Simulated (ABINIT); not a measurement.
CsBr:

```xyz
2
Lattice="4.3256 0.0000 0.0000 0.0000 4.3256 0.0000 0.0000 0.0000 4.3256" Properties=species:S:1:pos:R:3 pbc="T T T"
Cs    0.0000    0.0000    0.0000
Br    2.1628    2.1628    2.1628
```

The cell comes from a database or a generator and needn't be the stable form of this composition.

| Quantity | Value |
| --- | --- |
| Program | ABINIT 10.8.3 (patched build) |
| Task | relaxation of cell and atoms |
| Functional | PBE |
| Potentials or basis | SG15 NC PBE v1.2 |
| Cutoff | 816 eV |
| k mesh | 4 × 4 × 4 |
| Occupations | fermi-dirac, width 0.05 eV |
| Spin | no spin polarisation |

At the start: pressure 0.6 GPa; volume 40.47 Å³/atom.

Question: How do energy, volume and symmetry change on relaxing?

Answer: Over 4 steps the energy falls by 3.7 meV/atom and the volume is 42.40 Å³/atom (+4.8 %); space group Pm-3m (No. 221, to 0.05 Å).

Step by step:
```csv
step,energy change (eV),largest force (eV/Å),pressure (GPa),volume (Å³)
1,0.0000,0.0000,0.65,80.94
2,-0.0006,0.0000,0.62,81.10
3,-0.0075,0.0000,0.04,84.54
4,-0.0075,0.0000,0.00,84.81
```

Final structure:
```yaml
crystal:
  lattice:
    - [4.39351, 0.00000, 0.00000]
    - [0.00000, 4.39351, 0.00000]
    - [0.00000, 0.00000, 4.39351]
  atoms:
    - { symbol: Cs, position: [0.00000, 0.00000, 0.00000] }
    - { symbol: Br, position: [0.50000, 0.50000, 0.50000] }
```

Time and hardware: the PBE cell relaxation behind this (2 atoms in its input) took 88 s of wall time on one thread of Intel Xeon at 2.7 GHz. Launch command: `abinit run.abi > log 2>&1`. The host was shared with other jobs.
